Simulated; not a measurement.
# Calculated K-39 NMR of the central transition for K₂SnH₁₂N₆

Cell: a Materials Project structure (computed, not necessarily an observed phase), taken as it stands.

Space group R-3:H (No. 148); a = 6.5414, c = 20.1162 Å, γ = 120.00°.

| site | Wyckoff | site symmetry | x | y | z |
| --- | --- | --- | --- | --- | --- |
| K | 6c | 3. | 0.0000 | 0.0000 | 0.1804 |
| Sn | 3a | -3. | 0.0000 | 0.0000 | 0.0000 |
| H4 | 18f | 1 | 0.8493 | 0.1257 | 0.4089 |
| H10 | 18f | 1 | 0.2846 | 0.2492 | 0.7066 |
| N | 18f | 1 | 0.6728 | 0.0669 | 0.4009 |

One atom of each set is listed; the run and its k-mesh use a cell of 21 atoms with edges of 7.70, 7.70, 7.70 Å.

The numbers come from a DFT calculation (r2SCAN, plane waves and PAW, scalar-relativistic, 500 eV cutoff, Γ-centred 5×5×5 k-points, Fermi–Dirac smearing 0.02 eV).

K-39 has I = 3/2 and Q = 60.30 mb (Pyykkö 2018); at 9.4 T its Larmor frequency is ν₀ = 18.7 MHz. Only the quadrupole interaction is simulated: positions count from each site's isotropic chemical shift, and J coupling is left out, as are shift anisotropy and dipolar coupling, which fast spinning averages.

Problem. Give C_Q, η, the quadrupolar product P_Q = |C_Q|(1 + η²/3)^½, the second-order isotropic shift and the breadth of the pattern (fast magic-angle spinning) for each K site.

Solution. 

| site | first shell | C_Q (MHz) | η | P_Q (MHz) | δ_QIS (ppm) | breadth (kHz) |
| --- | --- | --- | --- | --- | --- | --- |
| K | 6 N at 2.87–2.99 Å | -1.57 | 0.00 | 1.57 | -177 | 7.09 |

δ_QIS = −(ν_Q²/30ν₀²)[I(I+1) − 3/4](1 + η²/3) × 10⁶ ppm with ν_Q = 3|C_Q|/[2I(2I−1)]; it falls as 1/B₀² in ppm, and the breadth as 1/B₀ in kHz.

An axis of threefold or higher order runs through K, so V_zz lies along it and η is zero.

The largest force is 0.4 eV/Å, so the atoms aren't at the calculated equilibrium and relaxing them would move these values.

The run took 65 s of wall time (65 s of CPU time) and 1.6 GiB at its peak, on 1 thread of Arm Neoverse V1 (aarch64; 8 cores open to the job, memory cap 2.5 GiB, no GPU), a shared host with a load of 0.5 a core.
